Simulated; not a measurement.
# Cu₂WS₄: a line through a two-coordinate scan, part 2 of 2

One line of a two-coordinate grid on Cu₂WS₄ (P-42m, No. 111; 7 atoms in the cell): volume per atom at fixed shape is varied, at shift of S4 along [-1 1 0] = 0.067 Å.

DFT PBE+D3(BJ), scalar-relativistic, plane waves, PAW.

## 8. Grid point (0.067 Å, 21.36 Å³)

The input, input.yaml:

```yaml
crystal:
  lattice:
    - [5.4147643051, 0.0, 0.0]
    - [0.0, 5.4147643051, 0.0]
    - [0.0, 0.0, 5.0996476889]
  atoms:
    - { symbol: Cu, position: [0.0, 0.5, 0.0] }
    - { symbol: Cu, position: [0.5, 0.0, 0.0] }
    - { symbol: W, position: [0.0, 0.0, 0.0] }
    - { symbol: S, position: [0.231574089, 0.768425911, 0.2564612487] }
    - { symbol: S, position: [0.768425911, 0.768425911, 0.7435387513] }
    - { symbol: S, position: [0.231574089, 0.231574089, 0.7435387513] }
    - { symbol: S, position: [0.768425911, 0.231574089, 0.2564612487] }
basis:
  ecutwfc: 520.0
kpoints:
  mp_grid: { grid: [6, 6, 6] }
hamiltonian:
  xc: pbe
  dispersion: d3bj
scf:
  occupations: { method: gaussian, width: 0.05 }
output:
  forces: true
  stress: true
  eigenvalues: true
```

Started as:

```
$ dft run input.yaml --threads 4 --pin off --max-ram 8192MiB --backend cpu --events-out ev --progress --plain --runs-dir out
```

Standard output, cut to the lines that bear on the results:

```text
Warning: RAYON_NUM_THREADS=4 ignored (pool sized by the plan → 4); use --threads N
[...]
Pseudopotentials: kind: paw
Pseudopotential: Cu, paw, valence charge 19, recommended cutoff 420 eV (normal), Cu.paw
Pseudopotential: W, paw, valence charge 14, recommended cutoff 420 eV (normal), W.paw
Pseudopotential: S, paw, valence charge 6, recommended cutoff 420 eV (normal), S.paw
Functional definition: PBE
[...]
Crystal: 7 atoms, lattice volume = 149.520 Å³
Basis set: ecut = 520 eV, 4047 PW (Γ), exchange–correlation on 90×90×80 points (8 copies of the dense FFT grid, shifted against one another)
Bands: 46, of which v1, the nominal top of the filled ones, is band 38 counted from 1 (37 counted from 0)
Symmetry: 8 space group operations
Space group: P-42m (ITA 111), of the structure as read, at distance tolerance 5.3e-5 Å
k-points: 40 of 216 (time reversal used)
[...]
SCF iter   8: F=-27248.695149 eV  HF=-27248.695149 eV  |F-HF|=1.49e-10  |Δ(HF+E_count)|=   1.38e-7  Δρ=2.02e-6  dr2=1.63e-8  ethr=1.32e-10  ⟨swp⟩=7.8  Hψ=8014  notcnv=0
[...]
SCF converged after 8 iterations
Free energy (F): -27248.695149 eV
[...]
E sigma→0 (E₀):  -27248.695149 eV
Fermi energy:    7.569214 eV
[...]
--- Forces (eV/Å), atoms counted from 1 ---
  atom   1  Cu    -0.00000000     0.00000000     0.00000000
  atom   2  Cu    -0.00000000     0.00000000     0.00000000
  atom   3  W      0.00000000    -0.00000000    -0.00000000
  atom   4  S      0.61834331    -0.61834331     0.37734233
  atom   5  S     -0.61834331    -0.61834331    -0.37734233
  atom   6  S      0.61834331     0.61834331    -0.37734233
  atom   7  S     -0.61834331     0.61834331     0.37734233
[...]
--- Stress (GPa, compression-positive) ---
        1.710056       0.000000       0.000000
        0.000000       1.710056      -0.000000
        0.000000      -0.000000       2.065353
  P = ⅓ Tr σ = 1.8285 GPa (18.285 kbar)
--- Band table (eV; the first three rows and the last of 40) ---
[...]
```

Wall time 7.1 s (4 threads of Arm Neoverse V2, shared host); peak memory 0.66 GiB.

On the map this point reads 14 meV/atom.

## 9. Point (0.067 Å, 21.78 Å³)

Edit input.yaml of step 8 so:

```diff
@@ -2,5 +2,5 @@
   lattice:
-    - [5.4147643051, 0.0, 0.0]
-    - [0.0, 5.4147643051, 0.0]
-    - [0.0, 0.0, 5.0996476889]
+    - [5.4499408175, 0.0, 0.0]
+    - [0.0, 5.4499408175, 0.0]
+    - [0.0, 0.0, 5.1327770754]
   atoms:
@@ -26 +26,5 @@
   eigenvalues: true
+  write_density: true
+  write_potential: true
+  elf: true
+  volumetric_format: npy
```

Started as:

```
$ dft run input.yaml --threads 4 --pin off --max-ram 8192MiB --backend cpu --events-out ev --progress --plain --runs-dir out
```

Standard output, cut to the lines that bear on the results:

```text
Warning: RAYON_NUM_THREADS=4 ignored (pool sized by the plan → 4); use --threads N
[...]
[... 5 set-up lines as earlier in the session ...]
[...]
Crystal: 7 atoms, lattice volume = 152.453 Å³
Basis set: ecut = 520 eV, 4119 PW (Γ), exchange–correlation on 90×90×80 points (8 copies of the dense FFT grid, shifted against one another)
Bands: 46, of which v1, the nominal top of the filled ones, is band 38 counted from 1 (37 counted from 0)
[... 2 set-up lines as earlier in the session ...]
k-points: 40 of 216 (time reversal used)
[...]
SCF iter   8: F=-27248.711093 eV  HF=-27248.711093 eV  |F-HF|=9.63e-9  |Δ(HF+E_count)|=   1.52e-7  Δρ=2.49e-6  dr2=2.29e-8  ethr=1.32e-10  ⟨swp⟩=12.4  Hψ=13943  notcnv=0
[...]
SCF converged after 8 iterations
Free energy (F): -27248.711093 eV
[...]
E sigma→0 (E₀):  -27248.711093 eV
Fermi energy:    7.311899 eV
[...]
--- Forces (eV/Å), atoms counted from 1 ---
  atom   1  Cu    -0.00000000     0.00000000     0.00000000
  atom   2  Cu    -0.00000000     0.00000000     0.00000000
  atom   3  W      0.00000000     0.00000000     0.00000000
  atom   4  S      0.42691679    -0.42691679     0.10040567
  atom   5  S     -0.42691679    -0.42691679    -0.10040567
  atom   6  S      0.42691679     0.42691679    -0.10040567
  atom   7  S     -0.42691679     0.42691679     0.10040567
[...]
--- Stress (GPa, compression-positive) ---
       -0.258233       0.000000       0.000000
        0.000000      -0.258233      -0.000000
        0.000000       0.000000       0.354190
  P = ⅓ Tr σ = -0.0541 GPa (-0.541 kbar)
--- Band table (eV; the first three rows and the last of 40) ---
[...]
```

Wall time 10 s (4 threads of Arm Neoverse V2, shared host); peak memory 0.69 GiB.

Density in a lattice plane of the grid's cell (edges 5.45 and 5.45 Å, at 0.000 of the third edge), which holds Cu and W.

Values in e/Å³, 12 rows by 12 columns:
```
 4.85  3.27  0.69  0.30  0.43  3.53 13.17  3.53  0.43  0.30  0.69  3.27
 1.08  0.69  0.37  0.27  0.24  0.37  0.63  0.37  0.24  0.27  0.37  0.69
 0.32  0.30  0.27  0.23  0.16  0.12  0.12  0.12  0.16  0.23  0.27  0.30
 0.69  0.43  0.24  0.16  0.10  0.05  0.04  0.05  0.10  0.16  0.24  0.43
13.01  3.53  0.37  0.12  0.05  0.03  0.01  0.03  0.05  0.12  0.37  3.53
70.12 13.17  0.63  0.12  0.04  0.01  0.00  0.01  0.04  0.12  0.63 13.17
13.01  3.53  0.37  0.12  0.05  0.03  0.01  0.03  0.05  0.12  0.37  3.53
 0.69  0.43  0.24  0.16  0.10  0.05  0.04  0.05  0.10  0.16  0.24  0.43
 0.32  0.30  0.27  0.23  0.16  0.12  0.12  0.12  0.16  0.23  0.27  0.30
 1.08  0.69  0.37  0.27  0.24  0.37  0.63  0.37  0.24  0.27  0.37  0.69
 4.85  3.27  0.69  0.30  0.43  3.53 13.17  3.53  0.43  0.30  0.69  3.27
 3.53  4.85  1.08  0.32  0.69 13.01 70.12 13.01  0.69  0.32  1.08  4.85
```
Columns run along the first of these edges and rows up along the second, over one cell in 12 and 12 even steps from the bottom left corner. Atoms in the plane (fractional): Cu at (0.00, 0.50), Cu at (0.50, 0.00), W at (0.00, 0.00).

ELF in the same plane.

Values, 12 rows by 12 columns:
```
0.60 0.66 0.25 0.33 0.18 0.25 0.46 0.25 0.18 0.33 0.25 0.66
0.32 0.25 0.32 0.48 0.27 0.15 0.16 0.15 0.27 0.48 0.32 0.25
0.28 0.33 0.48 0.53 0.38 0.18 0.13 0.18 0.38 0.53 0.48 0.33
0.17 0.18 0.27 0.38 0.30 0.12 0.05 0.12 0.30 0.38 0.27 0.18
0.45 0.25 0.15 0.18 0.12 0.04 0.01 0.04 0.12 0.18 0.15 0.25
0.93 0.46 0.16 0.13 0.05 0.01 0.01 0.01 0.05 0.13 0.16 0.46
0.45 0.25 0.15 0.18 0.12 0.04 0.01 0.04 0.12 0.18 0.15 0.25
0.17 0.18 0.27 0.38 0.30 0.12 0.05 0.12 0.30 0.38 0.27 0.18
0.28 0.33 0.48 0.53 0.38 0.18 0.13 0.18 0.38 0.53 0.48 0.33
0.32 0.25 0.32 0.48 0.27 0.15 0.16 0.15 0.27 0.48 0.32 0.25
0.60 0.66 0.25 0.33 0.18 0.25 0.46 0.25 0.18 0.33 0.25 0.66
0.00 0.60 0.32 0.28 0.17 0.45 0.93 0.45 0.17 0.28 0.32 0.60
```
Columns run along the first of these edges and rows up along the second, over one cell in 12 and 12 even steps from the bottom left corner. Atoms in the plane (fractional): Cu at (0.00, 0.50), Cu at (0.50, 0.00), W at (0.00, 0.00).

Both are smooth fields of the valence electrons: close to the nuclei they are not physical.

Maxima of ELF outside the ion cores: 0.93 beside S, off the lines to its neighbours, 0.9 Å from S.

Energy on the map's scale: 12 meV/atom.

## 10. Changed: occupations.method cold, occupations.width 0.2, n_extra_bands 32

Edit input.yaml of step 9 so:

```diff
@@ -21,10 +21,7 @@
 scf:
-  occupations: { method: gaussian, width: 0.05 }
+  occupations: { method: cold, width: 0.2 }
+  n_extra_bands: 32
 output:
   forces: true
+  eigenvalues: true
   stress: true
-  eigenvalues: true
-  write_density: true
-  write_potential: true
-  elf: true
-  volumetric_format: npy
```

Started as:

```
$ dft run input.yaml --threads 4 --pin off --max-ram 8192MiB --backend cpu --events-out ev --progress --plain --runs-dir out
```

Standard output, cut to the lines that bear on the results:

```text
Warning: RAYON_NUM_THREADS=4 ignored (pool sized by the plan → 4); use --threads N
scf.n_extra_bands = 32 over 38 filled bands (N_el = 76.0): the run solves 70 bands
[...]
[... 5 set-up lines as earlier in the session ...]
[...]
Crystal: 7 atoms, lattice volume = 152.453 Å³
Basis set: ecut = 520 eV, 4119 PW (Γ), exchange–correlation on 90×90×80 points (8 copies of the dense FFT grid, shifted against one another)
Bands: 70, of which v1, the nominal top of the filled ones, is band 38 counted from 1 (37 counted from 0)
[... 2 set-up lines as earlier in the session ...]
[...]
E sigma→0 (E₀):  -27248.711088 eV
Entropy (-TS):   0.000000 eV (0.000 meV/atom)
Fermi energy:    7.461122 eV
Step filling:    the computed levels leave a gap of 1.3034 eV = 6.5 smearing widths at the electron count; against every level under it full and every level over it empty, smearing changes F+E_penalty+E_count by -1.92e-7 meV and its σ→0 estimate by -3.14e-5 meV
[...]
--- Forces (eV/Å), atoms counted from 1 ---
  atom   1  Cu     0.00000000     0.00000000     0.00000000
  atom   2  Cu    -0.00000000     0.00000000     0.00000000
  atom   3  W      0.00000000     0.00000000     0.00000000
  atom   4  S      0.42694700    -0.42694700     0.10043142
  atom   5  S     -0.42694700    -0.42694700    -0.10043142
  atom   6  S      0.42694700     0.42694700    -0.10043142
  atom   7  S     -0.42694700     0.42694700     0.10043142
[...]
--- Stress (GPa, compression-positive) ---
       -0.257984       0.000000       0.000000
        0.000000      -0.257984      -0.000000
        0.000000      -0.000000       0.354319
  P = ⅓ Tr σ = -0.0539 GPa (-0.539 kbar)
--- Band table (eV; the first three rows and the last of 40) ---
[...]
```

Run time: 9.8 s. Hardware: 4 threads of Arm Neoverse V2, shared host; peak memory 0.87 GiB.

| run | ending | energy change | pressure (GPa) | gap (eV) | force (eV/Å) | cycles | time |
| --- | --- | --- | --- | --- | --- | --- | --- |
| step 9 | converged | 0 | -0.1 | 1.30 | 0.61 | 8 | 10 s |
| variant | converged | 0.0 meV/atom (σ→0) | -0.1 | 1.30 | 0.61 | 8 | 9.8 s |

Changing the smearing and band count hardly moves the energy: 0.0 meV/atom.

## 11. Grid point (0.067 Å, 22.20 Å³)

Edit input.yaml of step 9 so:

```diff
@@ -2,5 +2,5 @@
   lattice:
-    - [5.4499408175, 0.0, 0.0]
-    - [0.0, 5.4499408175, 0.0]
-    - [0.0, 0.0, 5.1327770754]
+    - [5.4846690068, 0.0, 0.0]
+    - [0.0, 5.4846690068, 0.0]
+    - [0.0, 0.0, 5.1654842296]
   atoms:
@@ -26,5 +26 @@
   eigenvalues: true
-  write_density: true
-  write_potential: true
-  elf: true
-  volumetric_format: npy
```

Started as:

```
$ dft run input.yaml --threads 4 --pin off --max-ram 8192MiB --backend cpu --events-out ev --progress --plain --runs-dir out
```

Standard output, cut to the lines that bear on the results:

```text
[...]
SCF converged after 8 iterations
Free energy (F): -27248.694308 eV
[...]
E sigma→0 (E₀):  -27248.694308 eV
Fermi energy:    7.063523 eV
[...]
--- Forces (eV/Å), atoms counted from 1 ---
  atom   1  Cu    -0.00000000     0.00000000     0.00000000
  atom   2  Cu    -0.00000000     0.00000000     0.00000000
  atom   3  W      0.00000000     0.00000000     0.00000000
  atom   4  S      0.24811279    -0.24811279    -0.15692857
  atom   5  S     -0.24811279    -0.24811279     0.15692857
  atom   6  S      0.24811279     0.24811279     0.15692857
  atom   7  S     -0.24811279     0.24811279    -0.15692857
[...]
--- Stress (GPa, compression-positive) ---
       -2.029362       0.000000       0.000000
        0.000000      -2.029362      -0.000000
        0.000000       0.000000      -1.191071
  P = ⅓ Tr σ = -1.7499 GPa (-17.499 kbar)
--- Band table (eV; the first three rows and the last of 40) ---
[...]
```

It took 7.3 s on 4 threads of Arm Neoverse V2, shared host; peak memory 0.68 GiB.

Energy on the map's scale: 14 meV/atom.

## 12. The run at (0.067 Å, 22.62 Å³)

Edit input.yaml of step 11 so:

```diff
@@ -2,5 +2,5 @@
   lattice:
-    - [5.4846690068, 0.0, 0.0]
-    - [0.0, 5.4846690068, 0.0]
-    - [0.0, 0.0, 5.1654842296]
+    - [5.5189628905, 0.0, 0.0]
+    - [0.0, 5.5189628905, 0.0]
+    - [0.0, 0.0, 5.1977823527]
   atoms:
@@ -26 +26,5 @@
   eigenvalues: true
+  write_density: true
+  write_potential: true
+  elf: true
+  volumetric_format: npy
```

Started as:

```
$ dft run input.yaml --threads 4 --pin off --max-ram 8192MiB --backend cpu --events-out ev --progress --plain --runs-dir out
```

Standard output, cut to the lines that bear on the results:

```text
[...]
SCF converged after 8 iterations
Free energy (F): -27248.648049 eV
[...]
E sigma→0 (E₀):  -27248.648049 eV
Fermi energy:    6.823609 eV
[...]
--- Forces (eV/Å), atoms counted from 1 ---
  atom   1  Cu     0.00000000     0.00000000     0.00000000
  atom   2  Cu    -0.00000000     0.00000000     0.00000000
  atom   3  W      0.00000000     0.00000000     0.00000000
  atom   4  S      0.08106034    -0.08106034    -0.39612759
  atom   5  S     -0.08106034    -0.08106034     0.39612759
  atom   6  S      0.08106034     0.08106034     0.39612759
  atom   7  S     -0.08106034     0.08106034    -0.39612759
[...]
--- Stress (GPa, compression-positive) ---
       -3.622666       0.000000       0.000000
        0.000000      -3.622666      -0.000000
        0.000000      -0.000000      -2.586386
  P = ⅓ Tr σ = -3.2772 GPa (-32.772 kbar)
--- Band table (eV; the first three rows and the last of 40) ---
[...]
```

It took 11 s on 4 threads of Arm Neoverse V2, shared host; peak memory 0.7 GiB.

Energy on the map's scale: 21 meV/atom.

## 13. Variant: occupations.width 0.01, scf.algorithm density_mixing

Edit input.yaml of step 12 so:

```diff
@@ -21,10 +21,7 @@
 scf:
-  occupations: { method: gaussian, width: 0.05 }
+  occupations: { method: gaussian, width: 0.01 }
+  algorithm: density_mixing
 output:
   forces: true
+  eigenvalues: true
   stress: true
-  eigenvalues: true
-  write_density: true
-  write_potential: true
-  elf: true
-  volumetric_format: npy
```

Started as:

```
$ dft run input.yaml --threads 4 --pin off --max-ram 8192MiB --backend cpu --events-out ev --progress --plain --runs-dir out
```

Standard output, cut to the lines that bear on the results:

```text
Warning: RAYON_NUM_THREADS=4 ignored (pool sized by the plan → 4); use --threads N
[...]
[... 5 set-up lines as earlier in the session ...]
[...]
Crystal: 7 atoms, lattice volume = 158.319 Å³
Basis set: ecut = 520 eV, 4263 PW (Γ), exchange–correlation on 90×90×80 points (8 copies of the dense FFT grid, shifted against one another)
Bands: 46, of which v1, the nominal top of the filled ones, is band 38 counted from 1 (37 counted from 0)
[... 1 set-up line as earlier in the session ...]
Space group: P-42m (ITA 111), of the structure as read, at distance tolerance 5.4e-5 Å
k-points: 40 of 216 (time reversal used)
[...]
SCF iter   8: F=-27248.648049 eV  HF=-27248.648049 eV  |F-HF|=2.50e-8  |Δ(HF+E_count)|=   2.13e-7  Δρ=4.11e-6  dr2=3.68e-8  ethr=1.32e-10  ⟨swp⟩=7.5  Hψ=7846  notcnv=0
[...]
SCF converged after 8 iterations
Free energy (F): -27248.648049 eV
[...]
E sigma→0 (E₀):  -27248.648049 eV
Fermi energy:    6.824074 eV
[...]
--- Forces (eV/Å), atoms counted from 1 ---
  atom   1  Cu    -0.00000000     0.00000000     0.00000000
  atom   2  Cu    -0.00000000     0.00000000     0.00000000
  atom   3  W      0.00000000     0.00000000     0.00000000
  atom   4  S      0.08105719    -0.08105719    -0.39613147
  atom   5  S     -0.08105719    -0.08105719     0.39613147
  atom   6  S      0.08105719     0.08105719     0.39613147
  atom   7  S     -0.08105719     0.08105719    -0.39613147
[...]
--- Stress (GPa, compression-positive) ---
       -3.622706       0.000000       0.000000
        0.000000      -3.622706      -0.000000
        0.000000      -0.000000      -2.586409
  P = ⅓ Tr σ = -3.2773 GPa (-32.773 kbar)
--- Band table (eV; the first three rows and the last of 40) ---
[...]
```

Run time: 7.5 s. Hardware: 4 threads of Arm Neoverse V2, shared host; peak memory 0.69 GiB.

| run | ending | energy change | pressure (GPa) | gap (eV) | force (eV/Å) | cycles | time |
| --- | --- | --- | --- | --- | --- | --- | --- |
| step 12 | converged | 0 | -3.3 | 1.27 | 0.41 | 8 | 11 s |
| variant | converged | 0.0 meV/atom (σ→0) | -3.3 | 1.27 | 0.41 | 8 | 7.5 s |

The changed input (smearing and solver) leaves the energy the same to the digits printed.

## 14. What came out

This closing draws on all 2 parts.

| volume per atom at fixed shape (Å³) | step | energy (meV/atom) | slope (meV/atom per Å³) | pressure (GPa) | band gap on the k-mesh (eV) | largest force on an atom (eV/Å) |
| --- | --- | --- | --- | --- | --- | --- |
| 19.27 | 3 | 116 | −93 | 14.8 | 1.394 | 3.31 |
| 19.68 | 4 | 81 | −73 | 11.7 | 1.380 | 2.76 |
| 20.10 | 5 | 54 | −55 | 8.8 | 1.366 | 2.25 |
| 20.52 | 6 | 35 | −39 | 6.2 | 1.351 | 1.78 |
| 20.94 | 7 | 22 | −24 | 3.9 | 1.335 | 1.35 |
| 21.36 | 8 | 14 | −11 | 1.8 | 1.319 | 0.95 |
| 21.78 | 9 | 12 | 0 | −0.1 | 1.303 | 0.61 |
| 22.20 | 11 | 14 | 11 | −1.8 | 1.287 | 0.38 |
| 22.62 | 12 | 21 | 20 | −3.3 | 1.271 | 0.41 |

Energies count from the relaxed crystal. Slopes come from the forces (and the stress, where the cell changes), not from differences of energies.

| run | outcome |
| --- | --- |
| step 10, run with occupations.method cold, occupations.width 0.2, n_extra_bands 32 (against step 9) | 0.0 meV/atom |
| step 13, run with occupations.width 0.01, scf.algorithm density_mixing (against step 12) | 0.0 meV/atom |

What this shows: The lowest point of the line is at 21.78 Å³, 12 meV/atom from the zero. Energies and slopes round the minimum, fitted together, put the minimum at 21.766 Å³, with a curvature of about 27 meV/atom per (Å³)². V·d²E/dV² there is about 93 GPa, a bulk modulus under this line's constraint. The highest point computed, at 19.27 Å³, lies 104 meV/atom above the lowest. This is one cut through a surface in two coordinates; the map's lowest point lies off it. A rigid map gives upper bounds: relaxing the other coordinates can only lower a point. These runs have no spin-orbit coupling; with W it would split and shift bands.

The gaps are Kohn-Sham values of a semilocal functional, not quasiparticle or optical gaps. Such gaps usually fall short of the measured ones.
